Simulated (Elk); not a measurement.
## CuI (Marshite) under changes of volume

One of the cells (27.859 Å³/atom); the others are scaled copies at fixed shape and fractional positions:

```xyz
2
Lattice="0.0000 3.0315 3.0315 3.0315 0.0000 3.0315 3.0315 3.0315 0.0000" Properties=species:S:1:pos:R:3 pbc="T T T"
I     0.0000    0.0000    0.0000
Cu    4.5473    4.5473    4.5473
```

| Quantity | Value |
| --- | --- |
| Program | Elk 11.2.3 (patched build) |
| Functional | LDA |
| Potentials or basis | APW+lo converged |
| rgkmax | 10 |
| k mesh | 8 × 8 × 8 |
| Occupations | fermi-dirac, width 0.05 eV |
| Spin | no spin polarisation |

```tsv
volume (Å³/atom)	energy over the lowest point (meV/atom)	gap on the mesh (eV)
26.188	0.00	1.11
26.745	8.57	1.05
27.302	20.13	0.99
27.859	34.34	0.94
28.417	?	?
28.974	69.14	0.84
29.531	89.19	0.80
```

Question: What does the run at 28.417 Å³/atom give?

Answer: Energy over the lowest point 50.75 meV/atom; gap on the mesh 0.89 eV.

Worked out: A Birch-Murnaghan fit of order 3 (a polynomial in V^(-2/3)) to the other rows has no minimum within the range. It gives 50.78 meV/atom at 28.417 Å³/atom, against the run's 50.75. A straight line through the other rows of the gap, of slope -2.58 eV per unit of ln V (its deformation potential), gives 0.89 eV, against the run's 0.89.

Energies are extrapolated to zero smearing.

Caveats: spin-orbit coupling is left out, which moves the levels of the heavy elements; some core charge leaks from the spheres.

Timing: 7 timed runs behind this (LDA equation of state; inputs of 2 atoms) needed 2.2 to 2.7 min of wall time each (median 2.4 min), on 2 threads of Arm Neoverse V2. Launch command: `OMP_NUM_THREADS=2 elk`. The hosts were shared, so the times are rough.
